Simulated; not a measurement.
# SnTe (F-43m): further runs

One crystal, SnTe, is run at these levels: revPBE, PBE, LDA, PBEsol; tasks: band structure, elastic constants, Born charges and dielectric tensor.

All numbers are computed with an electronic-structure code; they aren't measurements. Logs are shortened: lines on timing, memory, paths and dates and some standing lists are left out, and cuts for length are marked.

## 1. Starting point

Symmetry: F-43m, No. 216, cubic system. The conventional cell has a = 7.222 Å, b = 7.222 Å, c = 7.222 Å, α = 90.00°, β = 90.00°, γ = 90.00°. Te (site symmetry -43m) has 4 Sn at 3.13 Å as nearest neighbours. Around Sn (site symmetry -43m) lie 4 Te at 3.13 Å.

Measurements of this composition are mostly on another form, of space group No. 225.

## 2. Band structure, revPBE

input.yaml reads:

```yaml
crystal:
  lattice:
    - [0.0, 3.611146, 3.611146]
    - [3.611146, 0.0, 3.611146]
    - [3.611146, 3.611146, 0.0]
  atoms:
    - { symbol: Te, position: [0.25, 0.25, 0.25] }
    - { symbol: Sn, position: [0.0, 0.0, 0.0] }
hamiltonian:
  xc: revpbe
  pseudopotentials: { kind: paw }
kpoints:
  mp_grid: { grid: [7, 7, 7] }
  band_path:
    path:
      - [[0.0, 0.0, 0.0], [0.5, 0.0, 0.5], [0.5, 0.25, 0.75], [0.375, 0.375, 0.75], [0.0, 0.0, 0.0], [0.5, 0.5, 0.5], [0.625, 0.25, 0.625], [0.5, 0.25, 0.75], [0.5, 0.5, 0.5], [0.375, 0.375, 0.75]]
      - [[0.625, 0.25, 0.625], [0.5, 0.0, 0.5]]
    npoints: 14
scf:
  occupations: { method: fermi_dirac, width: 0.05 }
  n_extra_bands: 6
output:
  forces: true
  stress: true
  eigenvalues: true
  fatbands: false
```

Potentials or basis: built-in PAW.

Launch:

```
$ dft run input.yaml --threads 2 --pin off --max-ram 5632MiB --backend cpu --events-out ev --progress --plain --runs-dir out
```

The program printed:

```text
Warning: RAYON_NUM_THREADS=2 ignored (pool sized by the plan → 2); use --threads N
scf.n_extra_bands = 6 over 15 filled bands (N_el = 30.0): the run solves 21 bands
Engine: dft, aarch64-unknown-linux-gnu
Pseudopotentials: kind: paw
Pseudopotential: Te, paw, valence charge 16, recommended cutoff 420 eV (normal), Te.paw
Pseudopotential: Sn, paw, valence charge 14, recommended cutoff 420 eV (normal), Sn.paw
Functional definition: revPBE
  parameter kappa = 1.245
  parameter beta = 0.06672455060314922
  exchange = pbe_x(kappa = kappa, mu = beta*pi^2/3)
  correlation = pbe_c(beta = beta)
Crystal: 2 atoms, lattice volume = 94.181 Å³
Basis set: ecut = 420 eV, 1837 PW (Γ), exchange–correlation on 72×72×72 points (8 copies of the dense FFT grid, shifted against one another)
Bands: 21, of which v1, the nominal top of the filled ones, is band 15 counted from 1 (14 counted from 0)
Symmetry: 24 space group operations
Space group: F-43m (ITA 216), of the structure as read, at distance tolerance 4.5e-5 Å
k-points: 20 of 343 (time reversal used)
Non-local potential: Te, projectors of the file, l = 0: 2, l = 1: 2, l = 2: 2, l = 3: 2
Non-local potential: Sn, projectors of the file, l = 0: 2, l = 1: 2, l = 2: 2, l = 3: 2
PAW form: soft (Blöchl's): semilocal exchange-correlation on the pseudo side does not see the compensation charge
PAW frozen core: Te, regenerated for the run's functional, and the local potential with it (the file was generated under x = pbe(κ = 0.804, μ = 0.2195149727645171), c = pbe(β = 0.06672455060314922))
PAW frozen core: Sn, regenerated for the run's functional, and the local potential with it (the file was generated under x = pbe(κ = 0.804, μ = 0.2195149727645171), c = pbe(β = 0.06672455060314922))
PAW one-centre angular grid: Te, 590 points (default); XC on 64 Gauss nodes
PAW one-centre angular grid: Sn, 590 points (default); XC on 64 Gauss nodes
Initial density: superposition of atomic densities (neutral atoms: chi_scale 0, normalization atom), corrected by the library's trained network
Initial wavefunctions: pseudopotential atomic-orbital guess
Functional: x = revpbe(κ = 1.245, μ = 0.2195149727645171), c = pbe(β = 0.06672455060314922)
SCF iter   1: F=—  HF=-13016.777910 eV  |F-HF|=—  |Δ(HF+E_count)|=         —  Δρ=3.33e-3  dr2=2.96e-2  ethr=1.77e-3  ⟨swp⟩=7.2  Hψ=2274  notcnv=0
preconditioner: auto → none  [insulator: Δε(μ)=0.451 eV  Ē_g=9.116 eV  σ=0.050 eV  W_gap=0.97  n_scr=14 (ndim 8)  ℏωp=12.1 eV  f_vac=0.195  D(μ)=0.03/eV (n_scr^D=0)  ε∞_Penn≈2.8]
SCF iter   2: F=—  HF=-13016.772112 eV  |F-HF|=—  |Δ(HF+E_count)|=   5.80e-3  Δρ=1.49e-3  dr2=4.50e-3  ethr=9.86e-5  ⟨swp⟩=3.6  Hψ=979  notcnv=0  defer=20
SCF iter   3: F=—  HF=-13016.771203 eV  |F-HF|=—  |Δ(HF+E_count)|=   9.08e-4  Δρ=6.38e-4  dr2=5.54e-4  ethr=1.50e-5  ⟨swp⟩=2.2  Hψ=579  notcnv=0  defer=20
SCF iter   4: F=—  HF=-13016.771624 eV  |F-HF|=—  |Δ(HF+E_count)|=   4.20e-4  Δρ=2.12e-4  dr2=4.39e-5  ethr=1.85e-6  ⟨swp⟩=3.0  Hψ=747  notcnv=0  defer=20
SCF iter   5: F=—  HF=-13016.771637 eV  |F-HF|=—  |Δ(HF+E_count)|=   1.31e-5  Δρ=6.80e-5  dr2=2.73e-6  ethr=1.46e-7  ⟨swp⟩=2.0  Hψ=603  notcnv=0  defer=20
SCF iter   6: F=—  HF=-13016.771640 eV  |F-HF|=—  |Δ(HF+E_count)|=   3.10e-6  Δρ=1.36e-5  dr2=1.79e-7  ethr=9.09e-9  ⟨swp⟩=2.0  Hψ=703  notcnv=0  defer=20
SCF iter   7: F=-13016.771640 eV  HF=-13016.771640 eV  |F-HF|=6.04e-9  |Δ(HF+E_count)|=   5.19e-8  Δρ=2.23e-6  dr2=4.42e-9  ethr=3.33e-10  ⟨swp⟩=9.1  Hψ=2012  notcnv=0
SCF 1 converged in 7 iterations: F = -13016.771640 eV  dr2 = 4.42e-9
NSCF: frozen V_eff on 142 k-points
SCF converged after 7 iterations
Free energy (F): -13016.771640 eV
Harris-Foulkes:  -13016.771640 eV  (|F-HF|=6.04e-9)
Internal energy: -13016.770938 eV  (E = F + TS)
E sigma→0 (E₀):  -13016.771289 eV
Entropy (-TS):   -0.000702 eV (-0.351 meV/atom)
Fermi energy:    5.158019 eV
--- Per-component energies (eV) ---
  E_band       = -480.888449
  E_kinetic    = 363.881308
  E_local      = -3023.036126  (includes V_loc(G=0)·N_el)
  E_nonlocal   = -344.503099
  E_hartree    = 1724.691502
  E_xc         = -507.268259
  E_vxc        = -198.564811  (∫ρ·V_xc dr)
  E_paw        = -8806.467305  (= ΣΔE_a)
  E_vpaw       = -728.050921  (= ΣTr[D̂ρ^β])
  E_aug_tail   = -0.000207  (compensation charges beyond the density's cutoff)
  E_ewald      = -2424.059948
  E_core_change = -0.008803  (= ΣΔE_core)
  E_smearing   = -0.000702  (= −TS)
  E_closure    = -0.000000  (closes the sum)
  Σ components = -13016.771640   (vs F -13016.771640, Δ=0.00e0)
--- Forces (eV/Å), atoms counted from 1 ---
  atom   1  Te     0.00000000    -0.00000000     0.00000000
  atom   2  Sn    -0.00000000     0.00000000    -0.00000000
  max |Σ_I F_I| component: 4.63e-16 eV/Å
--- Stress (GPa, compression-positive) ---
        0.691757       0.000000      -0.000000
       -0.000000       0.691757       0.000000
        0.000000       0.000000       0.691757
  P = ⅓ Tr σ = 0.6918 GPa (6.918 kbar)
--- Band table (eV; the first three rows and the last of 20) ---
  k-point 0: bands = ["-31.5304", "-31.5304", "-31.5304", "-31.5285", "-31.5285", "-16.7626", "-16.7626", "-16.7626", "-16.7550", "-16.7550", "-6.4147", "-0.0511", "3.1514", "3.1514", "3.1514", "6.1199", "6.1199", "6.1199", "9.4605", "11.5741", "11.5741"]
  k-point 1: bands = ["-31.5304", "-31.5304", "-31.5304", "-31.5285", "-31.5285", "-16.7628", "-16.7623", "-16.7623", "-16.7550", "-16.7550", "-6.3293", "-0.4609", "3.0286", "3.0286", "3.2554", "6.3159", "6.3261", "6.3261", "10.0410", "11.1653", "11.1653"]
  k-point 2: bands = ["-31.5304", "-31.5303", "-31.5303", "-31.5285", "-31.5285", "-16.7634", "-16.7617", "-16.7617", "-16.7549", "-16.7549", "-6.1142", "-1.2392", "2.7984", "2.7984", "3.2302", "6.6999", "6.6999", "7.1674", "10.7690", "11.0961", "11.0961"]
  k-point 19: bands = ["-31.5304", "-31.5303", "-31.5302", "-31.5285", "-31.5284", "-16.7649", "-16.7608", "-16.7599", "-16.7553", "-16.7546", "-5.6722", "-2.2022", "1.6221", "2.0125", "4.9218", "6.5215", "7.5688", "8.2746", "10.2354", "11.5942", "12.5482"]
```

Run time: 9.1 s. Hardware: 2 threads of Arm Neoverse V1, shared host; peak memory 0.41 GiB.

Results:

```yaml
Free_energy: -13016.7716 eV
Pressure: 0.7 GPa
Band_gap_on_the_k_mesh: 0.40 eV, indirect (least direct gap 0.88 eV)
Band_gap_along_the_path: 0.17 eV, indirect (least direct gap 0.85 eV)
```

Levels at the corners of the path, in eV from the valence-band top:
```
point  band 13  band 14  band 15  band 16  band 17  band 18
    Γ    -1.98    -1.98    -1.98     0.99     0.99     0.99
    X    -3.15    -3.15    -0.68     0.17     3.86     3.86
    W    -3.41    -3.32     0.00     1.35     2.29     3.13
    K    -3.53    -2.97    -0.51     1.17     3.08     3.16
    Γ    -1.98    -1.98    -1.98     0.99     0.99     0.99
    L    -2.51    -2.51    -2.04     1.80     1.80     3.42
    U    -3.53    -2.97    -0.51     1.17     3.08     3.16
    W    -3.41    -3.32     0.00     1.35     2.29     3.13
    L    -2.51    -2.51    -2.04     1.80     1.80     3.42
    K    -3.53    -2.97    -0.51     1.17     3.08     3.16
    U    -3.53    -2.97    -0.51     1.17     3.08     3.16
    X    -3.15    -3.15    -0.68     0.17     3.86     3.86
```

Caveat: the k mesh misses the band edges, so the gap on the mesh is wider than the one along the path; spin-orbit coupling is left out, which moves the levels of the heavy elements; the PAW data sets come from PBE, with cores solved anew for the run's functional, which leaves a small shift of forces and pressure.

## 3. Band structure, PBE

input.yaml: that of step 2 with these lines changed.

```diff
@@ -9,3 +9,3 @@
 hamiltonian:
-  xc: revpbe
+  xc: pbe
   pseudopotentials: { kind: paw }
```

Potentials or basis: built-in PAW.

Launch:

```
$ dft run input.yaml --threads 2 --pin off --max-ram 5632MiB --backend cpu --events-out ev --progress --plain --runs-dir out
```

The program printed:

```text
Warning: RAYON_NUM_THREADS=2 ignored (pool sized by the plan → 2); use --threads N
scf.n_extra_bands = 6 over 15 filled bands (N_el = 30.0): the run solves 21 bands
[... 4 set-up lines as earlier in the session ...]
Functional definition: PBE
  parameter kappa = 0.804
[... 3 set-up lines as earlier in the session ...]
Crystal: 2 atoms, lattice volume = 94.181 Å³
Basis set: ecut = 420 eV, 1837 PW (Γ), exchange–correlation on 72×72×72 points (8 copies of the dense FFT grid, shifted against one another)
Bands: 21, of which v1, the nominal top of the filled ones, is band 15 counted from 1 (14 counted from 0)
[... 2 set-up lines as earlier in the session ...]
k-points: 20 of 343 (time reversal used)
[... 7 set-up lines as earlier in the session ...]
Functional: x = pbe(κ = 0.804, μ = 0.2195149727645171), c = pbe(β = 0.06672455060314922)
SCF iter   1: F=—  HF=-13004.251480 eV  |F-HF|=—  |Δ(HF+E_count)|=         —  Δρ=2.48e-3  dr2=1.68e-2  ethr=1.77e-3  ⟨swp⟩=7.1  Hψ=2266  notcnv=0
preconditioner: auto → none  [insulator: Δε(μ)=0.380 eV  Ē_g=9.059 eV  σ=0.050 eV  W_gap=0.95  n_scr=14 (ndim 8)  ℏωp=12.1 eV  f_vac=0.195  D(μ)=0.06/eV (n_scr^D=0)  ε∞_Penn≈2.8]
SCF iter   2: F=—  HF=-13004.247390 eV  |F-HF|=—  |Δ(HF+E_count)|=   4.09e-3  Δρ=1.19e-3  dr2=2.97e-3  ethr=5.60e-5  ⟨swp⟩=3.0  Hψ=945  notcnv=0  defer=20
SCF iter   3: F=—  HF=-13004.246599 eV  |F-HF|=—  |Δ(HF+E_count)|=   7.91e-4  Δρ=4.96e-4  dr2=2.51e-4  ethr=9.90e-6  ⟨swp⟩=2.0  Hψ=501  notcnv=0  defer=20
SCF iter   4: F=—  HF=-13004.246782 eV  |F-HF|=—  |Δ(HF+E_count)|=   1.83e-4  Δρ=1.79e-4  dr2=2.64e-5  ethr=8.37e-7  ⟨swp⟩=2.0  Hψ=703  notcnv=0  defer=20
SCF iter   5: F=—  HF=-13004.246771 eV  |F-HF|=—  |Δ(HF+E_count)|=   1.05e-5  Δρ=6.72e-5  dr2=2.45e-6  ethr=8.82e-8  ⟨swp⟩=2.0  Hψ=589  notcnv=0  defer=20
SCF iter   6: F=—  HF=-13004.246772 eV  |F-HF|=—  |Δ(HF+E_count)|=   8.86e-7  Δρ=3.44e-5  dr2=8.19e-7  ethr=8.17e-9  ⟨swp⟩=2.0  Hψ=703  notcnv=0  defer=20
SCF iter   7: F=-13004.246772 eV  HF=-13004.246772 eV  |F-HF|=7.84e-8  |Δ(HF+E_count)|=   4.73e-7  Δρ=9.96e-6  dr2=6.77e-8  ethr=3.33e-10  ⟨swp⟩=7.8  Hψ=2112  notcnv=0
SCF 1 converged in 7 iterations: F = -13004.246772 eV  dr2 = 6.77e-8
NSCF: frozen V_eff on 142 k-points
SCF converged after 7 iterations
Free energy (F): -13004.246772 eV
Harris-Foulkes:  -13004.246772 eV  (|F-HF|=7.84e-8)
Internal energy: -13004.245606 eV  (E = F + TS)
E sigma→0 (E₀):  -13004.246189 eV
Entropy (-TS):   -0.001165 eV (-0.583 meV/atom)
Fermi energy:    5.013004 eV
--- Per-component energies (eV) ---
  E_band       = -483.578166
  E_kinetic    = 364.090797
  E_local      = -3023.190898  (includes V_loc(G=0)·N_el)
  E_nonlocal   = -343.323665
  E_hartree    = 1723.228381
  E_xc         = -506.535701
  E_vxc        = -199.076334  (∫ρ·V_xc dr)
  E_paw        = -8794.454361  (= ΣΔE_a)
  E_vpaw       = -728.547742  (= ΣTr[D̂ρ^β])
  E_aug_tail   = -0.000211  (compensation charges beyond the density's cutoff)
  E_ewald      = -2424.059948
  E_smearing   = -0.001165  (= −TS)
  E_closure    = 0.000000  (closes the sum)
  Σ components = -13004.246772   (vs F -13004.246772, Δ=0.00e0)
--- Forces (eV/Å), atoms counted from 1 ---
  atom   1  Te     0.00000000     0.00000000     0.00000000
  atom   2  Sn    -0.00000000     0.00000000    -0.00000000
  max |Σ_I F_I| component: 5.00e-16 eV/Å
--- Stress (GPa, compression-positive) ---
       -0.051558       0.000000      -0.000000
        0.000000      -0.051558       0.000000
       -0.000000       0.000000      -0.051558
  P = ⅓ Tr σ = -0.0516 GPa (-0.516 kbar)
--- Band table (eV; the first three rows and the last of 20) ---
  k-point 0: bands = ["-31.6341", "-31.6341", "-31.6341", "-31.6320", "-31.6320", "-16.8167", "-16.8167", "-16.8167", "-16.8083", "-16.8083", "-6.5348", "-0.1901", "3.0616", "3.0616", "3.0616", "6.0049", "6.0049", "6.0049", "9.1229", "11.4657", "11.4657"]
  k-point 1: bands = ["-31.6341", "-31.6341", "-31.6341", "-31.6320", "-31.6320", "-16.8170", "-16.8164", "-16.8164", "-16.8083", "-16.8083", "-6.4494", "-0.5930", "2.9379", "2.9379", "3.1541", "6.1798", "6.2116", "6.2116", "9.7256", "11.0209", "11.0209"]
  k-point 2: bands = ["-31.6341", "-31.6341", "-31.6341", "-31.6320", "-31.6320", "-16.8175", "-16.8159", "-16.8159", "-16.8082", "-16.8082", "-6.2343", "-1.3630", "2.7064", "2.7064", "3.1067", "6.5833", "6.5833", "7.0152", "10.4675", "10.9401", "10.9401"]
  k-point 19: bands = ["-31.6341", "-31.6340", "-31.6340", "-31.6320", "-31.6319", "-16.8190", "-16.8149", "-16.8140", "-16.8086", "-16.8079", "-5.7933", "-2.3170", "1.5095", "1.9087", "4.8095", "6.3816", "7.4024", "8.1430", "10.0161", "11.4195", "12.3662"]
```

bands.tsv:

```text
# k_distance	band_0	band_1	band_2	band_3	band_4	band_5	band_6	band_7	band_8	band_9	band_10	band_11	band_12	band_13	band_14	band_15	band_16	band_17	band_18	band_19	band_20
# fermi_ev = 5.013004
[... 158 lines left out ...]
5.540576	-36.647173	-36.646967	-36.646966	-36.645007	-36.644905	-21.833109	-21.826855	-21.826848	-21.822073	-21.820570	-10.790313	-7.379716	-3.153178	-3.132917	-0.677190	0.124172	3.833938	3.846098	5.403219	6.392683	8.096789
5.562546	-36.647174	-36.646965	-36.646963	-36.645008	-36.644905	-21.833126	-21.826843	-21.826839	-21.822080	-21.820565	-10.790361	-7.380087	-3.141052	-3.135926	-0.689182	0.109062	3.856395	3.859548	5.407990	6.394718	8.182502
5.584516	-36.647170	-36.646961	-36.646961	-36.645007	-36.644901	-21.833128	-21.826836	-21.826836	-21.822080	-21.820561	-10.790378	-7.380207	-3.136929	-3.136929	-0.693336	0.104092	3.864056	3.864056	5.409236	6.395904	8.219549
```

Wall time 8.3 s (2 threads of Arm Neoverse V2, shared host); peak memory 0.41 GiB.

What came out:

* Free energy: -13004.2468 eV
* Pressure: -0.1 GPa
* Band gap on the k mesh: 0.33 eV, indirect (least direct gap 0.83 eV)
* Band gap along the path: 0.09 eV, indirect (least direct gap 0.80 eV)

Levels at the corners of the path, in eV from the valence-band top:
```
point  band 12  band 13  band 14  band 15  band 16  band 17  band 18  band 19
    Γ    -5.22    -1.96    -1.96    -1.96     0.98     0.98     0.98     4.10
    X    -7.39    -3.15    -3.15    -0.71     0.09     3.85     3.85     5.40
    W    -7.37    -3.41    -3.32     0.00     1.32     2.22     3.09     5.29
    K    -7.34    -3.54    -2.96    -0.53     1.12     3.04     3.15     4.75
    Γ    -5.22    -1.96    -1.96    -1.96     0.98     0.98     0.98     4.10
    L    -7.03    -2.49    -2.49    -2.07     1.78     1.78     3.37     5.65
    U    -7.34    -3.54    -2.96    -0.53     1.12     3.04     3.15     4.75
    W    -7.37    -3.41    -3.32     0.00     1.32     2.22     3.09     5.29
    L    -7.03    -2.49    -2.49    -2.07     1.78     1.78     3.37     5.65
    K    -7.34    -3.54    -2.96    -0.53     1.12     3.04     3.15     4.75
    U    -7.34    -3.54    -2.96    -0.53     1.12     3.04     3.15     4.75
    X    -7.39    -3.15    -3.15    -0.71     0.09     3.85     3.85     5.40
```

Caveat: the k mesh misses the band edges, so the gap on the mesh is wider than the one along the path; spin-orbit coupling is left out, which moves the levels of the heavy elements.

(Continued in part 2 of 2.)
